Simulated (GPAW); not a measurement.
Crystal: CsAu.

```
Au Cs
1.0
     4.25800    0.00000    0.00000
     0.00000    4.25800    0.00000
     0.00000    0.00000    4.25800
Au Cs
1 1
Direct
  0.00000 0.00000 0.00000
  0.50000 0.50000 0.50000
```

Base run:

```yaml
Program: GPAW 26.7.0
Functional: r2SCAN
Potentials_or_basis: GPAW PAW data sets (gpaw-data 1.2.1)
Cutoff: 600 eV
Basis: pw
k_mesh: 6 × 6 × 6
Occupations: fermi-dirac, width 0.05 eV
Spin: no spin polarisation
```

Its results: band gap on the k mesh 1.25 eV, indirect (least direct gap 1.79 eV).

**Question.** The run is repeated on the same cell with these changes: functional from r2SCAN to HSE06; cutoff from 600 eV to 450 eV; k mesh from 6 × 6 × 6 to 4 × 4 × 4. What comes out?

**Answer.** Band gap on the k mesh 1.10 eV, indirect (least direct gap 1.73 eV).

Several settings changed at once, so the effect can't be laid on one alone.

Caveats: spin-orbit coupling is left out, which moves the levels of the heavy elements; exact exchange converges slowly with the k mesh, and this mesh is small (some runs).

Not every run made on this cell is shown here.

Wall-clock times with 2 atoms in the input: r2SCAN band structure, 6.2 min on one thread of Intel Xeon at 2.5 GHz (Skylake/Cascade Lake); HSE06 single point, 23 min on 8 MPI ranks of Intel Xeon 6975P-C (Granite Rapids). This isn't a like-for-like benchmark. The hosts were shared, so the times are rough.
